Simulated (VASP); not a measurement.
HfCo:

```
Hf Co
1.0
     1.58300   -4.69880    0.00000
     1.58300    4.69880    0.00000
     0.00000    0.00000    4.18000
Hf Co
2 2
Direct
  0.14052 0.85948 0.25000
  0.85948 0.14052 0.75000
  0.41517 0.58483 0.25000
  0.58483 0.41517 0.75000
```

The cell comes from a database or a generator and needn't be the stable form of this composition.

Base run:

```yaml
Program: VASP 6.6.1
Functional: LDA
Potentials_or_basis: VASP PAW LDA potentials, release 64 (Hf_pv, Co)
Cutoff: 520 eV
k_mesh: 7 × 7 × 5
Occupations: fermi-dirac, width 0.05 eV
Spin: collinear spin, antiferromagnetic start
Starting_moments: "[0.0, 0.0, 2.0, -2.0] μB"
Hubbard_terms: Co d U = 6 eV, Hf d U = 6 eV
```

Its results: band gap on the k mesh none (metal or under the smearing width); pressure 13.0 GPa; net moment 0.00 μB per cell; site moments Hf +0.06, -0.06; Co +1.42, -1.42 μB; largest force 0.124 eV/Å.

Problem. The run is repeated on the same cell with these changes: hubbard terms from Co d U = 6 eV, Hf d U = 6 eV to Co d U = 4 eV, Hf d U = 4 eV. What comes out?

Solution. Band gap on the k mesh none (metal or under the smearing width); pressure 1.1 GPa; net moment 0.00 μB per cell; site moments Hf +0.06, -0.06; Co +0.88, -0.88 μB; largest force 0.112 eV/Å.

Caveats: the U is typed as a test and isn't derived for this compound.

Not every run made on this cell is shown here.

Time and hardware: of two timed runs behind this (LDA+U single point; inputs of 4 atoms), the shorter took 3.6 min of wall time and the longer 4.3 min, on one MPI rank of AMD EPYC 9R45 (Zen 5). Launch command: `mpirun -np 1 vasp_std > vasp.out`. The hosts were shared with other jobs, which can slow a run.
